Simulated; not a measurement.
## BiSe₂ (C2/m) at 2 levels of theory

One geometry, relaxed with PBE; plane waves with PAW potentials, scalar-relativistic. No spin polarisation. Gaps are the least over mesh and band path; pressure is positive in compression.

```
Bi Se
1.0
     8.42994   -2.11663   -0.07442
     8.42994    2.11663   -0.07442
    -7.57519    0.00000   10.12608
Bi Se
4 8
Direct
  0.69635 0.69635 0.58669
  0.30365 0.30365 0.41331
  0.38453 0.38453 0.08954
  0.61547 0.61547 0.91046
  0.03674 0.03674 0.44329
  0.96326 0.96326 0.55671
  0.91270 0.91270 0.94905
  0.08730 0.08730 0.05095
  0.65527 0.65527 0.34160
  0.34473 0.34473 0.65840
  0.20394 0.20394 0.84358
  0.79606 0.79606 0.15642
```

```tsv
level	cutoff (eV)	k mesh	gap (eV)	pressure (GPa)
PBE	420	8×8×4	0.75	0.0
```

Q: What comes out on the same cell with PBEsol?

A:
| level | cutoff (eV) | k mesh | gap (eV) | pressure (GPa) |
| --- | --- | --- | --- | --- |
| PBEsol | 420 | 8×8×4 | 0.68 | -2.5 |

Spin-orbit coupling matters for the bands of heavy elements and is left out. The cell holds layers, chains or molecules and no dispersion correction was added, so their binding is poorly described.

It was relaxed from a Materials Project cell.

Wall times with 12 atoms in the input, where recorded: PBEsol single point, 4.2 min; PBE single point, 5.5 min; PBE cell relaxation, 12 min. They ran on 4 threads of Intel Xeon at 2.7 GHz. The times give a sense of scale, and aren't a controlled comparison. The hosts were shared, and the program was a development build.
